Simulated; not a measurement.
Strain response of MoS₂

Theory: DFT PBEsol, scalar-relativistic, plane waves, PAW. (420 eV cutoff, 12×12×2 k-mesh, Gaussian smearing of 0.02 eV, no spin polarisation)

Starting point, cell and atoms relaxed:

```
Mo S
1.0
     3.14139    0.00000    0.00000
    -1.57069    2.72052    0.00000
     0.00000    0.00000   12.58509
Mo S
2 4
Cartesian
  1.5707 0.9068 3.1463
  0.0000 1.8137 9.4388
  1.5707 0.9068 7.8798
  0.0000 1.8137 4.7053
  1.5707 0.9068 10.9979
  0.0000 1.8137 1.5872
```

Deformation: c alone is stretched, the rest of the cell is held and the atoms relax, all within the symmetry that the strain leaves. Energies are extrapolated to zero smearing. Gaps are Kohn–Sham gaps over the whole zone.

| strain (%) | ΔE (meV/atom) | a (Å) | b (Å) | c (Å) | gap (eV) |
| --- | --- | --- | --- | --- | --- |
| -6.0 | 7.6 | 3.141 | 3.141 | 11.830 | 0.60 |
| -4.0 | 2.8 | 3.141 | 3.141 | 12.082 | 0.73 |
| -2.0 | 0.6 | 3.141 | 3.141 | 12.333 | 0.85 |
| +0.0 | 0.0 | 3.141 | 3.141 | 12.585 | 0.97 |
| +2.0 | 0.4 | 3.141 | 3.141 | 12.837 | 1.08 |
| +4.0 | 1.3 | 3.141 | 3.141 | 13.088 | 1.18 |
| +6.0 | 2.4 | 3.141 | 3.141 | 13.340 | 1.27 |

**Question.** Does one stiffness describe the whole range?

**Answer.** No: the innermost pair of points gives (1/V) d²E/dε² = 21 GPa and a cubic fit over all points 25 GPa, so terms beyond the third order count over this range. The innermost energies differ by about a meV/atom, within the error of mesh and smearing, so the first value is uncertain.

**Question.** How fast does the gap move with strain on either side?

**Answer.** 58 meV per percent on the compressed side and 54 meV per percent on the stretched side; it is indirect at -2.0 %, indirect at zero and indirect at +2.0 %.

Cost: 14 of the runs behind this (inputs of 6 atoms) needed 12 to 27 s of wall time each (median 17 s), on one thread of virtual AMD Turin (Zen 5). For example: PBEsol single point, 12 s; PBEsol relaxation (6 runs), 15 to 27 s each. Launch command: `dft run input.yaml --threads 1 --pin off --max-ram 2560MiB --backend cpu --events-out ev --progress --plain --runs-dir out`. This isn't a like-for-like benchmark. The hosts were shared, and the program was a development build.
